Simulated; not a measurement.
This session for a check of PAW against all-electron LAPW of Ta, space group P6_3/mmc with the program, Python API holds a mistake.

Run as a notebook:

```python
import dft as az
import numpy as np
from tabulate import tabulate
```

```python
def count_gap(report):
    # lowest empty less highest filled band, counting bands; zero where they overlap
    return max(report.get('gap_by_band_count_ev') or 0.0, 0.0)
```

```python
crystal = (
    az.Lattice.of((2.900372, 0.0, 0.0), (-1.450186, 2.511796, 0.0), (0.0, 0.0, 5.166274))
    .atom('Ta', (2 / 3, 1 / 3, 0.75))
    .atom('si2', (1 / 3, 2 / 3, 0.25))
)
```

    Traceback (most recent call last):
      File "<cell 3>", line 4, in <module>
        .atom('si2', (1 / 3, 2 / 3, 0.25))
         ~~~~^^^^^^^^^^^^^^^^^^^^^^^^^^^^^
      ...
    dft.errors.InputError: .atom('si2'): `si2` is not an element symbol (H … Og, case-exact)

Why does it end like this?

The fault: the element symbol isn't valid. Mended:

```diff
--- before
+++ after
@@
     .atom('Ta', (2 / 3, 1 / 3, 0.75))
-    .atom('si2', (1 / 3, 2 / 3, 0.25))
+    .atom('Ta', (1 / 3, 2 / 3, 0.25))
 )
```

Notebook, run cell by cell (the value of a cell's last expression is shown):

(earlier cells as before)

In [3]:
```python
crystal = (
    az.Lattice.of((2.900372, 0.0, 0.0), (-1.450186, 2.511796, 0.0), (0.0, 0.0, 5.166274))
    .atom('Ta', (2 / 3, 1 / 3, 0.75))
    .atom('Ta', (1 / 3, 2 / 3, 0.25))
)
```

In [4]:
```python
base = (
    crystal.calculation()
    .kpoints(12, 12, 6)
    .functional('LDA')
    .occupations('gaussian')
    .scf(tolerance=1e-09)
    .stress()
    .forces()
    .band_table()
)
variants = {
    'PAW': base.pseudopotentials('paw'),
    'LAPW': base.pseudopotentials('all_electron', lapw=True),
}
rows = []
for label, variant in variants.items():
    data = variant.run(threads=1).report
    levels = np.array(data['eigenvalues_ev'][0]) - data['fermi_energy_ev']
    print(label, 'levels at the first k-point near E_F:', np.round(levels[np.abs(levels) < 5], 3))
    rows.append((label, data['n_electrons'], np.trace(data['stress_gpa']) / 3, count_gap(data)))
print(tabulate(rows, headers=['treatment', 'electrons in bands', 'P GPa', 'gap by band count eV'], floatfmt='.4f', tablefmt='plain'))
```
```text
DeckWarning: basis.ecutwfc = 420 eV, auto-derived from the records' recommended cutoffs: set by Ta (normal level)
DeckWarning: output.stress: scf.convergence.dr2_threshold = 1e-9 eV is looser than the 2e-10 eV advised for a printed stress (1e-10 eV for each atom of the cell: 2). What an SCF threshold leaves in a stress goes as its square root, and in the free energy as [...]
PAW levels at the first k-point near E_F: [-4.866 -0.573  0.016  0.574  0.574  1.13   1.13   2.91 ]
LAPW levels at the first k-point near E_F: [-4.865 -0.576  0.022  0.57   0.57   1.126  1.126  2.905  2.905]
treatment      electrons in bands     P GPa    gap by band count eV
PAW                       26.0000  -12.0632                  0.0000
LAPW                      86.0000  -12.0884                  0.0000
```

What to keep in mind:
- Total energies depend on the potentials; only differences at equal settings carry meaning. A total without «per atom» is that of the cell as typed.
- The computed bands are complete only to about 1.9 eV above the Fermi level.
- The mesh is modest for a metal, so energies can be off by several to tens of meV an atom and pressures by half a GPa or more; differences at equal mesh fare better.
- A gap by band count of zero or less means overlapping bands, a metal.
- At these settings the cell as given stands under about -12 GPa, so it isn't at this functional's equilibrium volume.
- This isn't the structure that Ta takes at ambient conditions.
- Levels are Kohn-Sham eigenvalues on this mesh, without spin-orbit coupling.
- Warnings are shown shortened and without file and line.
- Pressure is positive in compression; the treatments may keep other shells as core, so totals and counts of electrons can differ.
- Finished in 43 s on 1 thread of Intel(R) Xeon(R) Processor @ 2.30GHz, with other jobs on the host, peak memory 0.81 GiB.
